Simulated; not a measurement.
**TaC under changes of volume**

One of the cells (10.985 Å³/atom); the others are scaled copies at fixed shape and fractional positions:

```
CELL_PARAMETERS angstrom
0.00000 2.22300 2.22300
2.22300 0.00000 2.22300
2.22300 2.22300 0.00000
ATOMIC_POSITIONS crystal
Ta 0.00000 0.00000 0.00000
C 0.50000 0.50000 0.50000
```

```yaml
Program: an electronic-structure code
Functional: r2SCAN
Potentials_or_basis: built-in PAW
Cutoff: "500 eV (not typed: the program's choice for these potentials)"
k_mesh: 10 × 10 × 10
Occupations: fermi-dirac, width 0.05 eV
Spin: no spin polarisation
```

```tsv
volume (Å³/atom)	energy over the lowest point (meV/atom)	pressure (GPa)
10.326	63.75	28.5
10.546	31.04	19.4
10.766	10.26	11.1
10.985	?	?
11.205	0.00	-3.1
11.425	8.51	-9.2
11.645	24.97	-14.7
```

Task: What does the run at 10.985 Å³/atom give?

Result: Energy over the lowest point 0.26 meV/atom; pressure 3.6 GPa.

Worked out: A Birch-Murnaghan fit of order 3 (a polynomial in V^(-2/3)) to the other rows has its minimum at 11.10 Å³/atom with B0 = V·E''(V) = 339 GPa and B' = 4.1. It gives 0.30 meV/atom at 10.985 Å³/atom, against the run's 0.26, and -dE/dV = 3.6 GPa, against 3.6.

Energies are extrapolated to zero smearing.

Caveats: the PAW data sets come from PBE, with cores solved anew for the run's functional, which leaves a small shift of forces and pressure.

Cost: 7 timed runs behind this (r2SCAN single point; inputs of 2 atoms) took 1.3 to 2 s of wall time each (median 1.5 s), on 2 threads of AMD EPYC 7R43 (Zen 3). Launch command: `dft run input.yaml --threads 2 --pin off --max-ram 5632MiB --backend cpu --events-out ev --progress --plain --runs-dir out`. The hosts were shared, so the times are rough. The program was a development build.
